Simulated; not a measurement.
A crystal relaxed with r2SCAN+rVV10 in a PAW code has space group Pmmn:1 (No. 59) and a = 3.612 Å, b = 4.103 Å, c = 8.698 Å.

```tsv
atom	site	x	y	z
Zr	2b	0.0000	0.5000	0.1017
Xx	2a	0.5000	0.5000	0.3415
N	2a	0.5000	0.5000	0.9680
```

With r2SCAN the gap is 2.22 eV and direct, at Γ. A second conduction valley, at Z, lies only 0 meV higher, so their order isn't settled. With HSE06 the gap is 2.88 eV and direct, at Γ. A second conduction valley, at Z, lies only 0 meV higher, so their order isn't settled. With PBE the gap is 1.82 eV and direct, at Γ. A second conduction valley, at Z, lies only 0 meV higher, so their order isn't settled. Meshes: r2SCAN 8×6×4, HSE06 4×4×2, PBE 8×6×4. r2SCAN's ε∞ is 6.2, 5.6 and 4.0 along x, y and z.

**Question.** Which element is Xx?
A. Br
B. I
C. H
D. F

**Answer.** A. Xx is Br: a 6-atom cell of ZrNBr started from a crystallographic database. Around Zr lie 4 N at 2.14–2.15 Å and 2 Br at 2.76 Å; around Br lie 2 Zr at 2.76 Å; around N lie 4 Zr at 2.14–2.15 Å.

No spin polarisation and no zero-point or thermal motion.

The runs are scalar-relativistic, without spin-orbit coupling.

The meshes of the hybrids are coarse, so their gaps aren't converged to the digits shown.

For a response run the program warns that the ground state's bands aren't all converged, so ε∞ carries an extra error.

Run times: 8 timed runs behind this (inputs of 6 atoms) took 6 to 63 s of wall time each (median 31 s), on 2 threads of AMD EPYC 7R13 (Zen 3), plus one NVIDIA H100 GPU for 3 of the runs. Of these: PBE band structure, 9.2 s on 2 threads; r2SCAN+rVV10 relaxation, 63 s on 2 threads. Each time covers all that its run computed. The hosts were shared, and the program was a development build.
